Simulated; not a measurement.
**SnP: response to strain**

Aim: deform SnP (zz strain of +2 %) and compute stress, forces and field gradients with LAPW, PAW and all-electron datasets made for the crystal.

Computed with an electronic-structure code (DFT PBEsol, scalar-relativistic, unless a step's input says otherwise).

**1. Starting point**

The structure is tetragonal, space group I4mm (No. 107). The conventional cell has a = 3.831 Å, b = 3.831 Å, c = 5.963 Å, α = 90.00°, β = 90.00°, γ = 90.00°. Sn (site symmetry 4mm) has 5 P at 2.55 to 2.74 Å as nearest neighbours. P (site symmetry 4mm) is surrounded by 5 Sn at 2.55 to 2.74 Å.

Coordinates:

```cif
data_structure
_symmetry_space_group_name_H-M 'P 1'
_symmetry_Int_Tables_number 1
_cell_length_a 4.0284
_cell_length_b 4.0284
_cell_length_c 4.0284
_cell_angle_alpha 123.216
_cell_angle_beta 123.216
_cell_angle_gamma 84.515
_cell_volume 43.76
loop_
_atom_site_label
_atom_site_type_symbol
_atom_site_fract_x
_atom_site_fract_y
_atom_site_fract_z
_atom_site_occupancy
Sn1 Sn 0.00000 0.00000 0.00000 1
P1 P 0.42800 0.42800 0.00000 1
```

Atoms are numbered in the order of the input: Sn1, P2.

**2. The deformed structure**

Space group I4mm before, I4mm after.

**3. All-electron LAPW**

File input.yaml:

```yaml
crystal:
  lattice:
    - [-1.9155, 1.9155, 3.04113]
    - [1.9155, -1.9155, 3.04113]
    - [1.9155, 1.9155, -3.04113]
  atoms:
    - { symbol: Sn, position: [0.0, 0.0, 0.0] }
    - { symbol: P, position: [0.428, 0.428, 0.0] }
kpoints:
  mp_grid: { grid: [13, 13, 13] }
  band_path:
    path:
      - [0.0, 0.0, 0.0]
      - [0.0, 0.0, 0.5]
      - [0.25, 0.25, 0.25]
      - [0.0, 0.5, 0.0]
      - [0.0, 0.0, 0.0]
      - [0.5, 0.5, -0.5]
      - [0.34918234, 0.65081766, -0.34918234]
      - [-0.34918234, 0.34918234, 0.34918234]
      - [0.0, 0.0, 0.0]
    npoints: 5
scf:
  occupations: { method: fermi_dirac, width: 0.05 }
hamiltonian:
  xc: pbesol
  pseudopotentials: { kind: all_electron, lapw: { basis_error: 0.0005 } }
output:
  forces: true
  stress: true
  eigenvalues: true
```

On the command line:

```
$ dft run input.yaml --threads 1 --pin off --max-ram 3072MiB --backend cpu --events-out ev --progress --plain --runs-dir out
```

Log, shortened:

```text
LAPW: plane waves up to 8.065 Å⁻¹, error target 5.0e-4 eV per atom; small_component_spin mean_spin; P in spheres of 1.139 Å, 13 of its electrons in bands, Dirac shells []; Sn in spheres of 1.464 Å, 22 of its electrons in bands, Dirac shells []
[...]
Pseudopotentials: kind: all_electron
Pseudopotential: Sn, LAPW, valence charge 22, Koelling and Harmon's equation, gaussian nucleus
Pseudopotential: P, LAPW, valence charge 13, Koelling and Harmon's equation, gaussian nucleus
Functional definition: PBEsol
[...]
Crystal: 2 atoms, lattice volume = 44.633 Å³
Basis set: ecut = 247.84181584345757 eV, 371 PW (Γ), FFT grids on a1+a3, a2+a3, a3, exchange–correlation at level 2
Bands: 22, of which v1, the nominal top of the filled ones, is band 18 counted from 1 (17 counted from 0)
Symmetry: 8 space group operations
Space group: I4mm (ITA 107), of the structure as read, at distance tolerance 3.5e-5 Å
k-points: 196 of 2197 (time reversal used)
[...]
SCF iter   1: F=—  HF=-177308.675634 eV  |F-HF|=—  |Δ(HF+E_count)|=         —  Δρ=2.70e-2  dr2=5.67e-1  ethr=1.62e-3  ⟨swp⟩=2.0  Hψ=28446  notcnv=0
[...]
the basis was enlarged: its passes take 167.9 KiB over the memory plan, 1 of 1 planned eigensolver slots
[...]
SCF iter   9: F=-177308.484629 eV  HF=-177308.484629 eV  |F-HF|=3.47e-8  |Δ(HF+E_count)|=   1.80e-7  Δρ=1.12e-5  dr2=7.79e-8  ethr=1.32e-9  ⟨swp⟩=2.0  Hψ=11695  notcnv=0
[...]
NSCF: frozen V_eff on 41 k-points
SCF converged after 9 iterations
Free energy (F): -177308.484629 eV
[...]
E sigma→0 (E₀):  -177308.482478 eV
Entropy (-TS):   -0.004303 eV (-2.151 meV/atom)
Fermi energy:    11.885642 eV
[...]
--- Forces (eV/Å), atoms counted from 1 ---
  atom   1  Sn    -0.00000000    -0.00000000    -0.11301982
  atom   2  P      0.00000000    -0.00000000     0.11301265
[...]
--- Stress (GPa, compression-positive) ---
       -1.408686       0.000000      -0.000000
        0.000000      -1.408686      -0.000000
       -0.000000      -0.000000      -1.325801
  P = ⅓ Tr σ = -1.3811 GPa (-13.811 kbar)
--- Band table (eV; the first three rows and the last of 196) ---
  k-point 0: bands = ["-156.2380", "-117.3962", "-106.9912", "-106.9912", "-106.9713", "-73.2328", "-73.2328", "-73.2322", "-9.5972", "-9.5866", "-9.5757", "-9.5628", "-9.5628", "-1.1933", "9.9319", "10.4049", "10.4049", "10.8840", "15.6414", "16.5557", "16.5557", "17.0600"]
[...]
```

It took 42 s on 1 thread of Intel Xeon 6975P-C (Granite Rapids), shared host; peak memory 0.55 GiB.

Result: pressure -1.38 GPa; no gap; largest force 0.113 eV/Å.

**4. PAW on the default files**

File input.yaml:

```yaml
crystal:
  lattice:
    - [-1.9155, 1.9155, 3.04113]
    - [1.9155, -1.9155, 3.04113]
    - [1.9155, 1.9155, -3.04113]
  atoms:
    - { symbol: Sn, position: [0.0, 0.0, 0.0] }
    - { symbol: P, position: [0.428, 0.428, 0.0] }
kpoints:
  mp_grid: { grid: [13, 13, 13] }
scf:
  occupations: { method: fermi_dirac, width: 0.05 }
hamiltonian:
  xc: pbesol
  pseudopotentials: { kind: paw }
output:
  forces: true
  stress: true
  eigenvalues: true
  efg: { contact_densities: true }
  write_density: true
  write_potential: true
  elf: true
  volumetric_format: npy
```

On the command line:

```
$ dft run input.yaml --threads 1 --pin off --max-ram 3072MiB --backend cpu --events-out ev --progress --plain --runs-dir out
```

Log, shortened:

```text
Sn: output.efg is read without spin–orbit coupling, which moves field gradients at and beside such atoms by some per cent and up to a factor of two; PAW files take it under magnetization.noncollinear and magnetization.spin_orbit
[...]
Pseudopotentials: kind: paw
Pseudopotential: Sn, paw, valence charge 14, recommended cutoff 420 eV (normal)
Pseudopotential: P, paw, valence charge 5, recommended cutoff 420 eV (normal)
[... 1 set-up line as earlier in the session ...]
[...]
Crystal: 2 atoms, lattice volume = 44.633 Å³
Basis set: ecut = 420 eV, 871 PW (Γ), exchange–correlation on 60×60×60 points (8 copies of the dense FFT grid, shifted against one another)
Bands: 14, of which v1, the nominal top of the filled ones, is band 10 counted from 1 (9 counted from 0)
[... 2 set-up lines as earlier in the session ...]
[...]
--- Forces (eV/Å), atoms counted from 1 ---
  atom   1  Sn    -0.00000000     0.00000000    -0.11436357
  atom   2  P      0.00000000    -0.00000000     0.11435893
[...]
--- Stress (GPa, compression-positive) ---
       -1.412306       0.000000      -0.000000
        0.000000      -1.412306      -0.000000
       -0.000000       0.000000      -1.317343
  P = ⅓ Tr σ = -1.3807 GPa (-13.807 kbar)
--- PAW observables at the nuclei: V_zz in 10²¹ V/m², potentials from the cell's mean, atoms counted from 1 ---
  atom   1  Sn V_zz =    -2.805928   η = 0.0000   by run symmetry: allowed
            electrostatic potential = -8172.591586 V   contact ρ = 1234610.764342 e/Å³
  atom   2  P  V_zz =    -1.949611   η = 0.0000   by run symmetry: allowed
            electrostatic potential = -1496.961144 V   contact ρ = 15967.746004 e/Å³
--- Band table (eV; the first three rows and the last of 196) ---
  k-point 0: bands = ["-11.8307", "-11.8204", "-11.8091", "-11.7965", "-11.7965", "-3.4278", "7.6982", "8.1706", "8.1706", "8.6493", "13.4061", "14.3199", "14.3199", "14.8251"]
[...]
```

Run time: 9.4 s. Hardware: 1 thread of Intel Xeon 6975P-C (Granite Rapids), shared host; peak memory 0.53 GiB.

Read from it: pressure -1.38 GPa; no gap; largest force 0.114 eV/Å; Vzz Sn1 -2.81 (η = 0.00), P2 -1.95 (η = 0.00) (10²¹ V/m²).

The fields are shown in the conventional cell of this run's space group, carried over from its grid by interpolation.

Density in a lattice plane of the grid's cell (edges 3.83 and 6.08 Å, at 0.000 of the third edge), which holds Sn and P.

Ten even steps from ' ' (0.04 e/Å³) to '@' (16.61 e/Å³):
```
**==::                      ::==
::..                          ..
                                
                                
                                
                                
                                
                                
                                
                                
                                
                                
                                
                                
                                
                                
                                
::..                          ..
**==::                      ::==
@@##--..                  ..--##
```
Columns run along the first of these edges and rows up along the second, over one cell in 16 and 20 even steps from the bottom left corner. Atoms in the plane (fractional): Sn at (0.00, 0.00), P at (0.00, 0.43).

ELF in the same plane.

Ten even steps from ' ' (0.00) to '@' (0.87):
```
    ..------::......::------..  
..::--------::......::--------::
======----::....  ....::----====
==------::....      ....::------
::::::....              ....::::
::::....                  ....::
++++==--::..          ..::--==++
@@%%%%##++--..      ..--++##%%%%
%%@@@@@@##++::..  ..::++##@@@@@@
::==%%@@%%**--......--**%%@@%%==
    ==%%%%**--......--**%%%%==  
    --%%%%**--......--**%%%%--  
==++##%%##++::..  ..::++##%%##++
@@@@@@%%**==::      ::==**%%@@@@
@@@@%%##++::..      ..::++##%%@@
++++++==--::..      ..::--==++++
----------::..      ..::--------
..::::----::..      ..::----::..
    ..----::::..  ..::::----..  
      ::----::......::----::    
```
Columns run along the first of these edges and rows up along the second, over one cell in 16 and 20 even steps from the bottom left corner. Atoms in the plane (fractional): Sn at (0.00, 0.00), P at (0.00, 0.43).

Both are smooth fields of the valence electrons: close to the nuclei they are not physical.

Maxima of ELF outside the ion cores: 0.89 on the P–Sn line, 0.9 Å from P; 0.86 in the shell around P, 0.8 Å from P.

**5. Datasets made for this crystal**

Changes to input.yaml since step 4:

```diff
@@ -14,3 +14,3 @@
   xc: pbesol
-  pseudopotentials: { kind: paw }
+  pseudopotentials: { kind: all_electron, datasets: crystal }
 output:
@@ -20,5 +20 @@
   efg: { contact_densities: true }
-  write_density: true
-  write_potential: true
-  elf: true
-  volumetric_format: npy
```

On the command line:

```
$ dft run input.yaml --threads 1 --pin off --max-ram 3072MiB --backend cpu --events-out ev --progress --plain --runs-dir out
```

Log, shortened:

```text
[...]
Sn: output.efg is read without spin–orbit coupling, which moves field gradients at and beside such atoms by some per cent and up to a factor of two; PAW files take it under magnetization.noncollinear and magnetization.spin_orbit
[...]
[... 1 set-up line as earlier in the session ...]
Pseudopotential: Sn, paw, valence charge 14, recommended cutoff 240 eV (normal), Koelling and Harmon's equation, gaussian nucleus
Pseudopotential: P, paw, valence charge 5, recommended cutoff 240 eV (normal), Koelling and Harmon's equation, gaussian nucleus
[... 1 set-up line as earlier in the session ...]
[...]
Crystal: 2 atoms, lattice volume = 44.633 Å³
Basis set: ecut = 240 eV, 371 PW (Γ), exchange–correlation on 48×48×48 points (8 copies of the dense FFT grid, shifted against one another)
Bands: 14, of which v1, the nominal top of the filled ones, is band 10 counted from 1 (9 counted from 0)
[... 1 set-up line as earlier in the session ...]
[...]
--- Forces (eV/Å), atoms counted from 1 ---
  atom   1  Sn    -0.00000000    -0.00000000    -0.11310149
  atom   2  P      0.00000000    -0.00000000     0.11307771
[...]
--- Stress (GPa, compression-positive) ---
       -1.409746       0.000000      -0.000000
        0.000000      -1.409746       0.000000
       -0.000000       0.000000      -1.326671
  P = ⅓ Tr σ = -1.3821 GPa (-13.821 kbar)
--- PAW observables at the nuclei: V_zz in 10²¹ V/m², potentials from the cell's mean, atoms counted from 1 ---
  atom   1  Sn V_zz =    -2.782249   η = 0.0000   by run symmetry: allowed
            electrostatic potential = -8170.619147 V   contact ρ = 1234510.488702 e/Å³
  atom   2  P  V_zz =    -1.938914   η = 0.0000   by run symmetry: allowed
            electrostatic potential = -1495.545265 V   contact ρ = 15980.581628 e/Å³
--- Band table (eV; the first three rows and the last of 196) ---
  k-point 0: bands = ["-9.5974", "-9.5867", "-9.5759", "-9.5629", "-9.5629", "-1.1933", "9.9319", "10.4049", "10.4049", "10.8840", "15.6414", "16.5558"]
[...]
```

Wall time 15 s (1 thread of Intel Xeon 6975P-C (Granite Rapids), shared host); peak memory 0.65 GiB.

Result: pressure -1.38 GPa; no gap; largest force 0.113 eV/Å; Vzz Sn1 -2.78 (η = 0.00), P2 -1.94 (η = 0.00) (10²¹ V/m²).

**6. Stress and forces compared**

Stress (GPa, compression positive):

```
          method     xx     yy     zz    yz    xz    xy
            LAPW  -1.41  -1.41  -1.33  0.00  0.00  0.00
             PAW  -1.41  -1.41  -1.32  0.00  0.00  0.00
crystal datasets  -1.41  -1.41  -1.33  0.00  0.00  0.00
```

Forces (eV/Å):

| atom | LAPW x | LAPW y | LAPW z | PAW x | PAW y | PAW z | crystal datasets x | crystal datasets y | crystal datasets z |
| --- | --- | --- | --- | --- | --- | --- | --- | --- | --- |
| Sn1 | 0.000 | 0.000 | -0.113 | 0.000 | 0.000 | -0.114 | 0.000 | 0.000 | -0.113 |
| P2 | 0.000 | 0.000 | 0.113 | 0.000 | 0.000 | 0.114 | 0.000 | 0.000 | 0.113 |

```
          method  pressure (GPa)  largest force (eV/Å)  Vzz Sn1 (10²¹ V/m²)  Vzz P2 (10²¹ V/m²)  SCF cycles, all passes
            LAPW           -1.38                 0.113                    –                   –                       9
             PAW           -1.38                 0.114                -2.81               -1.95                       7
crystal datasets           -1.38                 0.113                -2.78               -1.94                       8
```

**7. Results**

```
                                 quantity                                              value
                                 pressure  LAPW -1.38, PAW -1.38, crystal datasets -1.38 GPa
largest shear or deviatoric stress (LAPW)                                           0.06 GPa
```

**Reading.** The largest part of the stress beyond the pressure is 0.06 GPa in size, in the zz component; the atoms are carried along and not relaxed. No run of the undeformed cell stands beside it, so the pressure holds what the given cell had before the change. PAW: stress within 0.01 GPa of LAPW, forces within 1 meV/Å. Crystal datasets: stress within 0.01 GPa of LAPW, forces within 1 meV/Å.
